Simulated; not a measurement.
PbO (Litharge):

```xyz
4
Lattice="3.9900 0.0000 0.0000 0.0000 3.9900 0.0000 0.0000 0.0000 5.0100" Properties=species:S:1:pos:R:3 pbc="T T T"
Pb    1.9950    0.0000    3.8076
Pb    0.0000    1.9950    1.2024
O     1.9950    1.9950    0.0000
O     0.0000    0.0000    0.0000
```

A run of the program on this cell left the log below. Logs are shortened: lines on timing, memory, paths and dates and some standing lists are left out, and cuts for length are marked.

```text
Warning: output.stress: scf.convergence.dr2_threshold = 1e-7 eV (the SCF's general default) is looser than the 4e-10 eV advised for a printed stress (1e-10 eV for each atom of the cell: 4). What an SCF threshold leaves in a stress goes as its square root, and in the free energy as the threshold itself, and one threshold admits the most on a small cell: of the crystals measured, under no hybrid functional and no lock of the moments, on runs that ended without the residual-converged pass, on stresses that held no estimate of that error, the worst erred by over 100 MPa in a component at 1e-7 eV an atom and by under 5 at 1e-10. Set scf.convergence.dr2_threshold to 4e-10 eV or tighter. The threshold is an SCF's pass mark: one that does not reach it within its budget of iterations ends unconverged, or closes short of it on a stop that the run arms, and scf.convergence.dr2_threshold's page says what that costs each kind of run
Warning: output.stress: scf.exx.energy_threshold = 1e-6 eV is looser than the 4e-8 eV advised for a stress under a hybrid functional (1e-8 eV for each atom of the cell: 4). Every SCF of the exchange loop can meet its threshold on dr2 while the loop round them stops early: no threshold on dr2 bounds what that leaves in the stress. Set scf.exx.energy_threshold to 4e-8 eV or tighter. The threshold is the loop's pass mark: a loop that does not reach it within its budget of cycles ends unconverged, and scf.exx.energy_threshold's page has the law
Warning: RAYON_NUM_THREADS=2 ignored (pool sized by the plan → 2); use --threads N
scf.n_extra_bands = 10 over 20 filled bands (N_el = 40.0): the run solves 30 bands
Engine: dft, x86_64-unknown-linux-gnu
Pseudopotentials: kind: paw
Pseudopotential: Pb, paw, valence charge 14, recommended cutoff 500 eV (meta_gga), Pb.paw
Pseudopotential: O, paw, valence charge 6, recommended cutoff 500 eV (meta_gga), O.paw
Functional definition: r2SCANh
  parameter a = 0.1
  parameter k0 = 0.174
  parameter k1 = 0.065
  parameter a1 = 4.9479
  exchange = (1 - a)*r2scan_x(k0 = k0, k1 = k1, a1 = a1) + a*exact_x
  correlation = r2scan_c
Crystal: 4 atoms, lattice volume = 79.760 Å³
Basis set: ecut = 500 eV, 2051 PW (Γ), exchange–correlation on 120×120×160 points (64 copies of the dense FFT grid, shifted against one another)
Bands: 30, of which v1, the nominal top of the filled ones, is band 20 counted from 1 (19 counted from 0)
Symmetry: 16 space group operations
Space group: P4/nmm (ITA 129), of the structure as read, at distance tolerance 4.3e-5 Å
k-points: 12 of 48
[... 51 lines left out ...]
--- Per-component energies (eV) ---
  E_band       = -161.999091
  E_kinetic    = 928.693975
  E_local      = -3101.314989  (includes V_loc(G=0)·N_el)
  E_nonlocal   = 798.143559
  E_hartree    = 1237.045330
  E_xc         = -510.916936
  E_vxc        = -452.042537  (∫ρ·V_xc dr)
  E_exx        = -47.161801  (= α·E_x^exact, valence–valence)
  E_paw        = -21192.057263  (= ΣΔE_a)
  E_vpaw       = -745.327469  (= ΣTr[D̂ρ^β])
  E_aug_tail   = 0.002026  (compensation charges beyond the density's cutoff)
  E_vtau       = 30.077734  (kinetic-family band-sum trace: ∫τ·v_τ [+ j·A + Jᵃ·Aᵃ] dr)
  E_ewald      = -3090.369968
  E_core_change = 1.842919  (= ΣΔE_core)
  E_smearing   = -0.000000  (= −TS)
  E_closure    = -0.000000  (closes the sum)
  Σ components = -24976.093148   (vs F -24976.093148, Δ=-3.64e-12)
--- Forces (eV/Å), atoms counted from 1 ---
  atom   1  Pb     0.00000000     0.00000000     0.58550967
  atom   2  Pb     0.00000000     0.00000000    -0.58550967
  atom   3  O      0.00000000     0.00000000     0.00000000
  atom   4  O      0.00000000     0.00000000    -0.00000000
  max |Σ_I F_I| component: 1.67e-16 eV/Å
--- Stress (GPa, compression-positive) ---
       -1.251147       0.000000       0.000000
        0.000000      -1.251147       0.000000
        0.000000       0.000000      -1.346689
  P = ⅓ Tr σ = -1.2830 GPa (-12.830 kbar)
--- Band table (eV; the first three rows and the last of 12) ---
  k-point 0: bands = ["-12.0966", "-11.4756", "-9.2455", "-9.2455", "-9.1825", "-9.1783", "-9.0966", "-9.0181", "-9.0181", "-9.0156", "-9.0008", "-7.8324", "0.4462", "0.8111", "3.3435", "3.3435", "5.9498", "6.0399", "6.0399", "7.9170", "11.3411", "14.4772", "14.4772", "14.5329", "15.6806", "15.6806", "16.3652", "17.0852", "19.2012", "23.3222"]
  k-point 1: bands = ["-12.0793", "-11.4644", "-9.2100", "-9.2031", "-9.2031", "-9.1408", "-9.0751", "-9.0675", "-9.0675", "-9.0324", "-9.0225", "-7.8184", "-0.9699", "2.9477", "3.4651", "3.4651", "5.9201", "6.0219", "6.0219", "7.1928", "10.9086", "13.0629", "13.0629", "13.3984", "17.3579", "17.4823", "17.4823", "17.6479", "22.4039", "23.4209"]
  k-point 2: bands = ["-11.9657", "-11.5330", "-9.2153", "-9.2150", "-9.1493", "-9.1359", "-9.1091", "-9.0379", "-9.0323", "-9.0254", "-8.8719", "-7.9811", "0.2455", "0.8033", "3.6019", "3.7187", "5.1931", "5.6196", "5.7461", "7.6310", "12.4004", "12.5052", "14.5103", "14.8299", "15.4820", "15.8976", "16.8834", "20.0279", "20.7246", "21.3860"]
  k-point 11: bands = ["-11.6764", "-11.6764", "-9.1326", "-9.1326", "-9.0682", "-9.0682", "-9.0681", "-9.0681", "-9.0276", "-9.0276", "-8.2909", "-8.2909", "-0.5768", "-0.5768", "3.8518", "3.8518", "5.6070", "5.6070", "6.6782", "6.6782", "11.3018", "11.3018", "14.6443", "14.6443", "14.8244", "14.8244", "19.3538", "19.3538", "22.8423", "22.8423"]
```

What input gives this log?

Band structure with r2SCANh, no spin polarisation. The files as run (others can give the same):

input.yaml
```yaml
crystal:
  lattice:
    - [3.99, 0.0, 0.0]
    - [0.0, 3.99, 0.0]
    - [0.0, 0.0, 5.01]
  atoms:
    - { symbol: Pb, position: [0.5, 0.0, 0.76] }
    - { symbol: Pb, position: [0.0, 0.5, 0.24] }
    - { symbol: O, position: [0.5, 0.5, 0.0] }
    - { symbol: O, position: [0.0, 0.0, 0.0] }
hamiltonian:
  xc: r2scanh
  pseudopotentials: { kind: paw }
kpoints:
  mp_grid: { grid: [4, 4, 3] }
  band_path:
    path:
      - [[0.0, 0.0, 0.0], [0.0, 0.5, 0.0], [0.5, 0.5, 0.0], [0.0, 0.0, 0.0], [0.0, 0.0, 0.5], [0.0, 0.5, 0.5], [0.5, 0.5, 0.5], [0.0, 0.0, 0.5]]
      - [[0.0, 0.5, 0.0], [0.0, 0.5, 0.5]]
      - [[0.5, 0.5, 0.0], [0.5, 0.5, 0.5]]
    npoints: 4
scf:
  occupations: { method: fermi_dirac, width: 0.05 }
  n_extra_bands: 10
output:
  forces: true
  stress: true
  eigenvalues: true
  fatbands: false
```

Potentials or basis: built-in PAW.
Run with:
```bash
$ dft run input.yaml --threads 2 --pin off --max-ram 5632MiB --backend cpu --events-out ev --progress --plain --runs-dir out
```

Caveat: spin-orbit coupling is left out, which as a rule narrows the gap of such compounds by several tenths of an eV; the PAW data sets come from PBE, with cores solved anew for the run's functional, which leaves a small shift of forces and pressure; the thresholds are loose for stress.

Cost: the r2SCANh band structure behind this (4 atoms in its input) took 10 min of wall time on 2 threads of Intel Xeon at 2.5 GHz (Skylake/Cascade Lake), with a peak memory of 1.5 GiB. The host was shared, and the program was a development build.
